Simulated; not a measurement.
## ZrO2 with Gd replacing Zr: gradients before and after relaxing the atoms

Start: a supercell of ZrO2 (fluorite type, Fm-3m) built from a structure deposited in the COD (the entry's cell lengths or inner coordinates differ somewhat from later room-temperature determinations), with all atoms left at the host's positions.

Space group Fm-3m (No. 225); a = 10.1400 Å.

```
site  Wyckoff  site symmetry       x       y       z
  Gd       4a           m-3m  0.0000  0.0000  0.0000
 Zr2      24d           m.mm  0.2500  0.2500  0.0000
 Zr8       4b           m-3m  0.5000  0.5000  0.5000
  O9      32f            .3m  0.1250  0.1250  0.1250
 O12      32f            .3m  0.6250  0.3750  0.3750
```

One atom of each set is listed; the run and its k-mesh use a cell of 24 atoms with edges of 7.17, 7.17, 7.17 Å.

Computed with an electronic-structure code: DFT, PBE, plane waves and PAW, scalar-relativistic, collinear spin, 420 eV cutoff, Γ-centred 3×3×3 k-points, Fermi–Dirac smearing 0.01 eV, cell charge -1. Start moments as typed (μB): 7 on each Gd, none on the rest.

The largest force at the start is 2.3 eV/Å. Relaxing the ions at fixed cell moves them by 0.098 Å at most (atom 9, O) and 0.059 Å rms. End positions:

Gd (0.0000, 0.0000, 0.0000)
Zr2 (0.2500, 0.2500, 0.0000)
Zr8 (0.5000, 0.5000, 0.5000)
O9 (0.1306, 0.1306, 0.1306)
O12 (0.6233, 0.3767, 0.3767)

| site | moved (Å) | first shell before | first shell after | V_zz before (10²¹ V/m²) | η before |
| --- | --- | --- | --- | --- | --- |
| Gd | 0.000 | 8 O at 2.20 Å | 8 O at 2.29 Å | 0.00 | – |
| Zr2 | 0.000 | 8 O at 2.20 Å | 8 O at 2.16–2.21 Å | 1.27 | 0.27 |
| O9 | 0.098 | 1 Gd at 2.20 Å, 3 Zr at 2.20 Å | 3 Zr at 2.16 Å, 1 Gd at 2.29 Å | -1.92 | 0.00 |
| O12 | 0.029 | 4 Zr at 2.20 Å | 4 Zr at 2.17–2.21 Å | -0.28 | 0.00 |

Question: What are V_zz and η after the relaxation?

Answer: 

| site | V_zz after | η after | change of V_zz |
| --- | --- | --- | --- |
| Gd | 0.00 | – | 0.00 |
| Zr2 | 2.42 | 0.74 | +1.15 |
| O9 | -1.22 | 0.00 | +0.70 |
| O12 | -1.10 | 0.00 | -0.82 |

The largest change of V_zz is on Zr2, from 1.27 to 2.42. Small gradients that grow severalfold: O12 (-0.28 to -1.10). In per cent, |V_zz| changes by +91 on Zr, -36 on O (all sites that start above 0.5). On Zr2 V_xx and V_yy change places (or their axes turn by over 50°), so the two values of η hide a larger change. Other sites without a gradient aren't listed.

The defect repeats with the cell of 24 atoms, so it feels its images: sites between two images don't show the values beside a lone defect, and zeros or small values of η there can come from the images' arrangement. This high-symmetry form of ZrO2 is unstable when cold, to shifts of the oxygen columns, towards the tetragonal form. The symmetry of the cell holds that distortion back, wholly or in part, and it would change the field gradients, the more the larger the distortion. A uniform background compensates the cell's charge. Without spin–orbit coupling the gradients at and beside Gd can be off by some per cent, at some sites by more. The cell keeps the host's lattice, where the PBE pressure is 10 GPa (in a charged cell this depends on the convention for the mean potential).
Before: The neighbours have not yet relaxed around the defect (largest force 2.3 eV/Å), so a real crystal will differ.
After: The relaxation keeps the site symmetry m-3m of the start, so the impurity can't leave its site; a start off the site could end lower.

Time and hardware: of two timed runs behind this (inputs of 24 atoms), the shorter took 52 s of wall time and the longer 92 s, on one thread of Arm Neoverse V1. Launch command: `dft run input.yaml --threads 1 --pin off --max-ram 3072MiB --backend cpu --events-out ev --progress --plain --runs-dir out`. The machines were shared, so the times are rough. The program was a development build.
